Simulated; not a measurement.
CsH: levels along high-symmetry lines

```yaml
crystal:
  lattice:
    - [0.00000, 3.18800, 3.18800]
    - [3.18800, 0.00000, 3.18800]
    - [3.18800, 3.18800, 0.00000]
  atoms:
    - { symbol: Cs, position: [0.00000, 0.00000, 0.00000] }
    - { symbol: H, position: [0.50000, 0.50000, 0.50000] }
```

Atoms are numbered in the order listed.

Conventional cell: a = 6.376 Å, b = 6.376 Å, c = 6.376 Å, α = 90.00°, β = 90.00°, γ = 90.00°. Around Cs (atom 1) lie 6 H at 3.19 Å. Around H (atom 2) lie 6 Cs at 3.19 Å.

The cell is COD entry 9008622, as deposited and not checked against the literature; nothing was relaxed.

Spin–orbit coupling is left out, though it moves levels of the heavy atoms by tenths of an eV or more.

Level of theory: DFT, PBEsol, all-electron LAPW, scalar-relativistic.

Settings: a Γ-centred 8×8×8 k mesh, Fermi–Dirac smearing of 0.03 eV, basis error target 0.5 meV/atom, no spin polarisation.

Points in fractions of the reciprocal vectors of this cell: Γ (0, 0, 0), X (0.5, 0, 0.5), U (0.625, 0.25, 0.625), K (0.375, 0.375, 0.75), L (0.5, 0.5, 0.5), W (0.5, 0.25, 0.75). The path joins them by straight lines in the order Γ–X–U–K–Γ–L–W–X; legs that retrace an earlier one aren't tabulated. Energies are in eV from the top of the valence band.

Q: List the levels at W between -5 and 4.5 eV.

A: -0.74, 4.08 (×2).

Q: List the levels at K between -5 and 4.5 eV.

A: -0.78, 3.34.

Q: List the levels at L between -5 and 4.5 eV.

A: 0.00, 2.15.

Q: What is the band gap?

A: 2.15 eV, direct at L (0.5, 0.5, 0.5).

Kohn–Sham gaps of semilocal functionals usually fall short of measured ones.

The run behind this (2 atoms in its input) needed 8 s of wall time on one thread of Arm Neoverse V2, with a peak memory of 0.23 GiB. The command was `dft run input.yaml --threads 1 --pin off --max-ram 3072MiB --backend cpu --events-out ev --progress --plain --runs-dir out`. The host was shared, so the time is rough. The program was a development build.
